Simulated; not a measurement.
SiC with carbon replacing Si, one structure, two calculations

Cell: a supercell of SiC (wurtzite type, P6_3mc) built from a structure deposited in the COD, with the ions relaxed around the defect (PBE).

```cif
data_structure
_symmetry_space_group_name_H-M 'P 1'
_symmetry_Int_Tables_number 1
_cell_length_a 6.1520
_cell_length_b 9.2280
_cell_length_c 10.0960
_cell_angle_alpha 90.000
_cell_angle_beta 90.000
_cell_angle_gamma 120.000
_cell_volume 496.37
loop_
_atom_site_label
_atom_site_type_symbol
_atom_site_fract_x
_atom_site_fract_y
_atom_site_fract_z
_atom_site_occupancy
C1 C 0.16659 0.22302 0.00304 1
Si2 Si 0.16665 0.22226 0.50076 1
Si3 Si 0.16694 0.55268 0.00326 1
Si4 Si 0.16790 0.55511 0.50262 1
Si5 Si 0.16149 0.89044 0.00300 1
Si6 Si 0.16681 0.88994 0.50233 1
Si7 Si 0.66980 0.22560 0.00341 1
Si8 Si 0.66601 0.22129 0.50185 1
Si9 Si 0.65952 0.54873 0.00349 1
Si10 Si 0.66431 0.55432 0.50240 1
Si11 Si 0.67563 0.89317 0.00321 1
Si12 Si 0.66838 0.89043 0.50209 1
Si13 Si 0.33172 0.11226 0.24664 1
Si14 Si 0.32980 0.11311 0.75562 1
Si15 Si 0.33160 0.44232 0.24718 1
Si16 Si 0.32975 0.43957 0.75591 1
Si17 Si 0.33363 0.77817 0.25257 1
Si18 Si 0.33529 0.77933 0.75242 1
Si19 Si 0.83656 0.11234 0.24688 1
Si20 Si 0.84002 0.11337 0.75564 1
Si21 Si 0.83364 0.44459 0.25339 1
Si22 Si 0.83360 0.44443 0.75237 1
Si23 Si 0.83289 0.77738 0.25299 1
Si24 Si 0.83165 0.77682 0.75245 1
C25 C 0.16659 0.22245 0.16934 1
C26 C 0.16663 0.22221 0.68774 1
C27 C 0.16641 0.55621 0.19055 1
C28 C 0.16879 0.55534 0.69199 1
C29 C 0.16552 0.88813 0.19033 1
C30 C 0.16692 0.89020 0.69161 1
C31 C 0.66749 0.22332 0.19011 1
C32 C 0.66534 0.22044 0.69265 1
C33 C 0.66742 0.55539 0.19079 1
C34 C 0.66354 0.55405 0.69135 1
C35 C 0.66666 0.88837 0.19050 1
C36 C 0.66889 0.89103 0.69107 1
C37 C 0.33228 0.11199 0.43682 1
C38 C 0.31538 0.12229 0.94684 1
C39 C 0.33178 0.44265 0.43691 1
C40 C 0.31424 0.41891 0.94745 1
C41 C 0.33379 0.77820 0.44106 1
C42 C 0.33930 0.78262 0.94049 1
C43 C 0.83584 0.11223 0.43681 1
C44 C 0.86899 0.12326 0.94698 1
C45 C 0.83368 0.44447 0.44163 1
C46 C 0.83558 0.44596 0.93998 1
C47 C 0.83265 0.77716 0.44113 1
C48 C 0.82610 0.77242 0.94035 1
```

Sites (sets of like atoms) are named by element and the number of their first atom in this list.

First run. Method: Kohn–Sham DFT, PBE, plane waves and PAW, scalar-relativistic, 420 eV cutoff, Γ-centred 4×3×2 k-points, Fermi–Dirac smearing 0.01 eV.

| site | atom | V_zz (10²¹ V/m²) | η |
| --- | --- | --- | --- |
| C1 | 1 | 0.22 | 0.71 |
| Si3 | 3 | 1.00 | 0.90 |
| Si5 | 5 | 0.54 | 0.39 |
| Si7 | 7 | -1.25 | 0.86 |
| Si9 | 9 | 0.68 | 0.29 |
| Si13 | 13 | 0.93 | 0.59 |
| Si15 | 15 | 0.87 | 0.54 |
| Si18 | 18 | 0.30 | 0.67 |
| Si19 | 19 | 0.90 | 0.58 |
| C25 | 25 | 2.27 | 0.01 |
| C38 | 38 | 2.07 | 0.19 |
| C39 | 39 | 0.55 | 0.27 |
| C40 | 40 | 2.00 | 0.20 |
| C44 | 44 | 2.08 | 0.21 |

Second run. The same atoms and settings, except that the functional is r2SCAN and the cutoff is 500 eV.

(1) Given the first result, estimate the second.

Answers

(1) 

| site | atom | V_zz | η | change of V_zz |
| --- | --- | --- | --- | --- |
| C1 | 1 | 0.23 | 0.70 | +0.01 |
| Si3 | 3 | 1.02 | 0.84 | +0.02 |
| Si5 | 5 | 0.55 | 0.29 | +0.01 |
| Si7 | 7 | -1.23 | 0.94 | +0.02 |
| Si9 | 9 | 0.70 | 0.25 | +0.02 |
| Si13 | 13 | 0.97 | 0.56 | +0.04 |
| Si15 | 15 | 0.91 | 0.52 | +0.04 |
| Si18 | 18 | 0.33 | 0.60 | +0.03 |
| Si19 | 19 | 0.94 | 0.56 | +0.04 |
| C25 | 25 | 2.38 | 0.01 | +0.11 |
| C38 | 38 | 2.18 | 0.18 | +0.11 |
| C39 | 39 | 0.57 | 0.27 | +0.02 |
| C40 | 40 | 2.11 | 0.19 | +0.11 |
| C44 | 44 | 2.19 | 0.20 | +0.11 |

The largest change of V_zz is on C38, from 2.07 to 2.18. In per cent, |V_zz| changes by -2 to +4 on Si, +2 to +6 on C (all sites that start above 0.5). The table leaves out 34 of the 48 sites, with |V_zz| up to 0.76; their tensors move by 0.03 at most along any direction. The statements above cover all sites.

The defect repeats with the cell of 48 atoms, so it feels its images: sites between two images don't show the values beside a lone defect, and zeros or small values of η there can come from the images' arrangement. C and Si carry a gradient in the pure host already, so the values there aren't the defect's effect alone.

Cost: of two timed runs behind this (inputs of 48 atoms), the shorter needed 7 min of wall time and the longer 13 min, on one thread of Arm Neoverse V1. Launch command: `dft run input.yaml --threads 1 --pin off --max-ram 3072MiB --backend cpu --events-out ev --progress --plain --runs-dir out`. The machines were shared, and the program was a development build.
